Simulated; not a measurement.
SnAu$_{5}$: a faulty run and its cure

Someone meant to compute SnAu$_{5}$ with r2SCAN, plane waves and PAW and wrote this input.

```yaml
crystal:
  lattice:
    - [2.5459997064, 1.4699336158, 4.77767]
    - [-2.5459997064, 1.4699336158, 4.77767]
    - [0.0, -2.9398672317, 4.77767]
  atoms:
    - { symbol: Sn, position: [0.17365, 0.82635, 0.5] }
    - { symbol: Au, position: [0.6693, 0.6693, 0.6693] }
    - { symbol: Au, position: [0.3307, 0.3307, 0.3307] }
    - { symbol: Au, position: [0.5, 0.17365, 0.82635] }
    - { symbol: Au, position: [0.82635, 0.5, 0.17365] }
    - { symbol: Au, position: [0.0, 0.0, 0.0] }
basis:
  ecutwfc: 500
kpoints:
  mp_grid: { grid: [12, 12, 12] }
hamiltonian:
  xc: r2scan
scf:
  occupations: { method: gaussian, width: 0.1 }
  max_iter: 55
output:
  forces: true
  stress: true
  eigenvalues: true
```

Command:

```bash
dft run input.yaml --threads 1 --pin off --max-ram 2560MiB --backend cpu --events-out ev --progress --plain --runs-dir out
```

From the log (HF is the Harris–Foulkes energy, dr2 the density residual in eV):

```text
Pseudopotential: Sn, paw, valence charge 14, recommended cutoff 500 eV (meta_gga)
Pseudopotential: Au, paw, valence charge 19, recommended cutoff 500 eV (meta_gga)
Crystal: 6 atoms, lattice volume = 107.281 Å³
Basis set: ecut = 500 eV, 2711 PW (Γ), exchange–correlation on 180×180×180 points (64 copies of the dense FFT grid, shifted against one another)
Bands: 66, of which v1, the nominal top of the filled ones, is band 55 counted from 1 (54 counted from 0)
Symmetry: 2 space group operations
Space group: C2 (ITA 5), of the structure as read, at distance tolerance 4.8e-5 Å
k-points: 476 of 1728 (time reversal used)
PAW frozen core: Sn, regenerated for the run's functional (the file was generated under x = pbe(κ = 0.804, μ = 0.2195), c = pbe(β = 0.0667))
PAW frozen core: Au, regenerated for the run's functional (the file was generated under x = pbe(κ = 0.804, μ = 0.2195), c = pbe(β = 0.0667))
Initial density: superposition of atomic densities, corrected by the library's trained network
SCF iter   1: HF=-71856.206472 eV  Δρ=1.42e-2  dr2=2.51e-1  dr2_τ=2.12e-2
SCF iter   2: HF=-71856.169763 eV  Δρ=5.63e-3  dr2=4.05e-2  dr2_τ=5.63e-3
SCF iter   3: HF=-71856.168694 eV  Δρ=1.94e-3  dr2=3.91e-3  dr2_τ=1.52e-4
SCF iter   4: HF=-71856.169700 eV  Δρ=5.44e-4  dr2=2.33e-4  dr2_τ=1.47e-5
SCF iter   5: HF=-71856.169834 eV  Δρ=1.55e-4  dr2=3.70e-5  dr2_τ=1.47e-6
SCF iter   6: HF=-71856.170031 eV  Δρ=3.34e-5  dr2=1.31e-6  dr2_τ=2.99e-8
SCF iter   7: HF=-71856.170032 eV  Δρ=1.47e-5  dr2=2.85e-7  dr2_τ=1.70e-8
SCF iter   8: F=-71856.170032 eV  HF=-71856.170032 eV  Δρ=3.30e-6  dr2=1.55e-8  dr2_τ=4.15e-10
SCF 1 converged in 8 iterations: F = -71856.170032 eV  dr2 = 1.55e-8
SCF converged after 8 iterations
Free energy (F): -71856.170032 eV
E sigma→0 (E₀):  -71856.165707 eV
Entropy (-TS):   -0.008650 eV (-1.442 meV/atom)
Fermi energy:    19.399142 eV
--- Forces (eV/Å), atoms counted from 1 ---
  atom   1  Sn    -0.16348432     0.00000000     0.00000000
  atom   2  Au     0.04840610    -0.04858956    -0.01614967
  atom   3  Au     0.04840610     0.04858956     0.01614967
  atom   4  Au     0.06232588    -0.16499292    -0.07786149
  atom   5  Au     0.06232588     0.16499292     0.07786149
  atom   6  Au    -0.05798570     0.00000000     0.00000000
--- Stress (GPa, compression-positive) ---
        4.096451       0.000000       0.000000
        0.000000       3.937573      -0.085599
        0.000000      -0.085599       4.025907
  P = ⅓ Tr σ = 4.0200 GPa (40.200 kbar)
```

Problem. What is the cause?
A. One k-point for a metal
B. Two atoms' positions swapped
C. A functional's name that the program doesn't know
D. A charge on a gapped cell under fixed occupations
E. Lattice vectors converted from bohr twice

Solution. B. Two unlike atoms sit on each other's sites. The cure is the atoms on their own sites.

The change to the input (which also takes the iteration limit of the reference run):

```diff
 crystal:
   atoms:
-    - { symbol: Sn, position: [0.17365, 0.82635, 0.5] }
+    - { symbol: Sn, position: [0.0, 0.0, 0.0] }
-    - { symbol: Au, position: [0.0, 0.0, 0.0] }
+    - { symbol: Au, position: [0.17365, 0.82635, 0.5] }
 scf:
-  max_iter: 55
```

With the mended input the run converges and gives a pressure of 4.03 GPa, a largest force of 0.107 eV/Å, no gap. The faulty run's energy lay 2.07 meV per atom higher.

Time of the mended run: 9.6 min on 1 thread of AMD EPYC (Zen 3), with other jobs on the host, peak memory 1.5 GiB.